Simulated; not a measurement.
## Sc₄C₃ — Sc-45 NMR of the central transition

Cell: a computed structure from the Materials Project (it need not be an observed phase), taken as it stands.

```cif
data_Sc4C3
_symmetry_space_group_name_H-M 'I-43d'
_symmetry_Int_Tables_number 220
_cell_length_a 7.2144
_cell_length_b 7.2144
_cell_length_c 7.2144
_cell_angle_alpha 90.000
_cell_angle_beta 90.000
_cell_angle_gamma 90.000
loop_
_atom_site_label
_atom_site_type_symbol
_atom_site_symmetry_multiplicity
_atom_site_Wyckoff_symbol
_atom_site_fract_x
_atom_site_fract_y
_atom_site_fract_z
Sc Sc 16 c 0.2006 0.7994 0.2994
C C 12 b 0.7500 0.3750 0.5000
```

One atom of each set is listed; the run and its k-mesh use a cell of 14 atoms with edges of 6.25, 6.25, 6.25 Å.

All values are calculated (DFT, PBE, plane waves and PAW, scalar-relativistic, 420 eV cutoff, Γ-centred 6×6×6 k-points, Fermi–Dirac smearing 0.02 eV), not measured.

Sc-45 has I = 7/2 and Q = -220.0 mb (Pyykkö 2018); at 21.1 T its Larmor frequency is ν₀ = 218.6 MHz. Only the quadrupole interaction is simulated: positions count from each site's isotropic chemical shift, and J coupling is left out, as are shift anisotropy and dipolar coupling, which fast spinning averages.

Simulated pattern of one Sc site (fast magic-angle spinning, Gaussian broadening 0.09 kHz):

(offset (kHz), height): (-1.993, 0), (-1.946, 1), (-1.899, 3), (-1.852, 5), (-1.806, 5), (-1.759, 5), (-1.712, 5), (-1.665, 6), (-1.618, 6), (-1.572, 6), (-1.525, 6), (-1.478, 6), (-1.431, 6), (-1.384, 6), (-1.337, 7), (-1.291, 9), (-1.244, 25), (-1.197, 65), (-1.150, 77), (-1.103, 60), (-1.057, 49), (-1.010, 44), (-0.963, 41), (-0.916, 39), (-0.869, 38), (-0.823, 38), (-0.776, 37), (-0.729, 38), (-0.682, 38), (-0.635, 40), (-0.589, 41), (-0.542, 43), (-0.495, 47), (-0.448, 52), (-0.401, 61), (-0.355, 79), (-0.308, 100), (-0.261, 71), (-0.214, 18), (-0.167, 1)

**Question.** Which |C_Q| and η does the pattern imply?

**Answer.** The pattern spans 1.64 kHz before broadening and its centre of gravity is at -0.764 kHz, which fixes P_Q; the places of the horns and steps fix η. That gives P_Q = 8.09 MHz, |C_Q| = 8.09 MHz and η = 0.00. The sign of C_Q can't be read from the pattern.

An axis of threefold or higher order runs through Sc, so V_zz lies along it and η is zero.

With a gap of 0.3 eV on this mesh, the gradients can still move by some per cent as the k-mesh gets denser.

Time and hardware: the run behind this (14 atoms in its input) needed 27 s of wall time on one thread of Arm Neoverse V2. Command: `dft run input.yaml --threads 1 --pin off --max-ram 2560MiB --backend cpu --events-out ev --progress --plain --runs-dir out`. The host was shared, so the time is rough. The program was a development build.
